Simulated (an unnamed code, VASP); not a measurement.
# HBr in VASP and in the unnamed code

```
H Br
1.0
     0.00000    2.87531    3.09096
     2.83197    0.00000    3.09096
     2.83197    2.87531    0.00000
H Br
1 1
Direct
  0.00000 0.00000 0.00000
  0.50000 0.50000 0.50000
```

Change from the starting cell: volume scaled by 1.06, PAW files.

Alike in both runs: task electric field gradients; functional PBE; k mesh 7 × 7 × 7; occupations fermi-dirac, width 0.02 eV; no spin polarisation.

|  | VASP | unnamed code |
| --- | --- | --- |
| version | VASP 6.6.1 | unnamed code |
| potentials or method | VASP PAW PBE potentials, release 64 (H, Br) | PAW with the unnamed code's default frozen-core files, scalar-relativistic |
| plane-wave cutoff (eV) | 520 | 420 |
| valence electrons in the cell | 8 | 8 |

The unnamed code gave:

```
pressure (GPa)                                                 : -6.9
largest component of the traceless stress (GPa)                : 2.94
Vzz of the field gradient on the site that differs most (V/Å²) : -155.6
```

**Question.** Estimate VASP's values.

**Answer.** Pressure (GPa): -6.9; largest component of the traceless stress (GPa): 2.94; Vzz of the field gradient on the site that differs most (V/Å²): -151.5.

With one functional, cell and mesh, what is left measures potentials, basis and numerics.

Cost of the runs:

- unnamed code: 1.7 s of wall time on 1 thread of an AMD EPYC 9R45 (Zen 5), started by `dft run input.yaml --threads 1 --pin off --max-ram 2048MiB --backend cpu --events-out ev --progress --plain --runs-dir out`.

Each time is that of a single run on a shared host, so it is rough. A run may also have computed things that aren't shown. The unnamed code was a development build. These times show the scale of the cost.
